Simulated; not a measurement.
## CrSe2: single point with PBE

CrSe2:

```
CELL_PARAMETERS angstrom
3.52807 0.00000 0.00000
-1.76403 3.05539 0.00000
0.00000 0.00000 5.77303
ATOMIC_POSITIONS crystal
Se 0.33333 0.66667 0.24715
Se 0.66667 0.33333 0.75285
Cr 0.00000 0.00000 0.00000
```

The cell comes from a database or a generator and needn't be the stable form of this composition.

```json
{
 "Program": "unnamed code",
 "Task": "single point",
 "Functional": "PBE",
 "Potentials or basis": "built-in PAW",
 "Cutoff": "420 eV (not typed: the program's choice for these potentials)",
 "k mesh": "9 × 9 × 5",
 "Occupations": "gaussian, width 0.024 eV",
 "Spin": "collinear spin, ferromagnetic start",
 "Starting moments": "[0.0, 0.0, 3.0] μB"
}
```

The pressure is 0.3 GPa and the largest force is 0.122 eV/Å. The band gap on the k mesh is none (metal or under the smearing width) and the net moment is 2.19 μB per cell. The absolute moment is 3.15 μB per cell and the site moments are Se -0.17; Cr +2.41 μB.

Forces in eV/Å, atoms in the order of the input:
```
Se   0.000  0.000  0.122
Se   0.000  0.000 -0.122
Cr   0.000  0.000  0.000
```

Stress tensor (GPa, compression positive):
```
-0.09  0.00  0.00
 0.00 -0.09  0.00
 0.00  0.00  1.16
```

Levels at points of the mesh, in eV from the Fermi level:
Spin up:
```tsv
k point	band 21	band 22	band 23	band 24	band 25	band 26	band 27	band 28
(0.00, 0.00, 0.00)	-1.13	-0.75	0.78	0.78	0.90	2.79	2.79	5.75
```
Spin down:
```csv
k point,band 19,band 20,band 21,band 22,band 23,band 24,band 25,band 26
"(0.00, 0.00, 0.00)",-2.11,0.56,0.56,0.69,1.27,1.27,1.69,3.57
```

Run time: 6.8 s on 2 threads of Intel(R) Xeon(R) Platinum 8259CL CPU @ 2.50GHz (Skylake/Cascade Lake), with other jobs on the host, peak memory 0.51 GiB.

Caveat: this functional lacks dispersion, which binds the layers, so the pressure and a relaxed spacing across them are unreliable; a cell with one magnetic atom can't hold antiferromagnetic order, which such compounds often take. With open d or f shells a metallic result of PBE can be an artefact of self-interaction; +U or a hybrid may open a gap.
